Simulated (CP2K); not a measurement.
## HfB in CP2K: convergence with k mesh

Crystal: HfB.

```
Hf B
1.0
     3.26683    0.00000    0.00000
     1.63342    2.82916    0.00000
     1.63342    0.94305    2.66736
Hf B
1 1
Cartesian
  3.2751 1.8753 1.3322
  -0.0096 0.0088 0.0110
```

The cell isn't the ideal one: atoms moved at random, drawn with an rms of 0.02 Å.

```yaml
Program: CP2K 2026.2
Task: single point
Functional: PBE
Potentials_or_basis: GTH_POTENTIALS Hf GTH-PBE-q12, B GTH-PBE-q3; DZVP-MOLOPT-SR-GTH basis
Density_cutoff: 6123 eV
k_mesh: 3 × 3 × 3
Occupations: fermi-dirac, width 0.1 eV
Spin: no spin polarisation
```

These are the settings of the first run; the series varies k mesh, with any setting tied to it.

Hardware: 1 thread of Intel(R) Xeon(R) Platinum 8488C (Sapphire Rapids), on a shared host.

Problem. The values tried are 3 × 3 × 3, 4 × 4 × 4, 5 × 5 × 5, 6 × 6 × 6, 7 × 7 × 7, 8 × 8 × 8, 10 × 10 × 10, 12 × 12 × 12, loosest first. From which on does the pressure stay within 0.1 GPa of the tightest run that finished?

Solution. From 10 × 10 × 10 on.

| k mesh | energy less the tightest run, at zero smearing (meV/atom) | pressure (GPa) | largest force (eV/Å) | SCF cycles | CPU time (s) | peak memory (GiB) |
| --- | --- | --- | --- | --- | --- | --- |
| 3 × 3 × 3 | -12.09 | 28.81 | 0.342 | 12 | 66 | 0.32 |
| 4 × 4 × 4 | 44.83 | 31.56 | 0.389 | 12 | 67 | 0.32 |
| 5 × 5 × 5 | -10.05 | 30.38 | 0.325 | 12 | 86 | 0.32 |
| 6 × 6 × 6 | -8.86 | 29.77 | 0.343 | 11 | 95 | 0.33 |
| 7 × 7 × 7 | 12.02 | 29.75 | 0.321 | 12 | 93 | 0.34 |
| 8 × 8 × 8 | 5.73 | 29.78 | 0.320 | 13 | 110 | 0.36 |
| 10 × 10 × 10 | 5.32 | 29.65 | 0.320 | 12 | 140 | 0.39 |
| 12 × 12 × 12 | 0.00 | 29.68 | 0.327 | 13 | 250 | 0.45 |

Not settled before the last step: the energy (to 1 meV/atom), the largest force (to 0.005 eV/Å). Meshes of other sizes hit other points, so gaps and Fermi surfaces needn't settle smoothly. The tightest run that finished is the yardstick and may itself not be fully converged.

Caveat, for the tightest run too: the basis of atomic orbitals isn't converged, which shifts pressures, moduli and gaps. Spin-orbit coupling is left out, which matters for the levels of Hf.
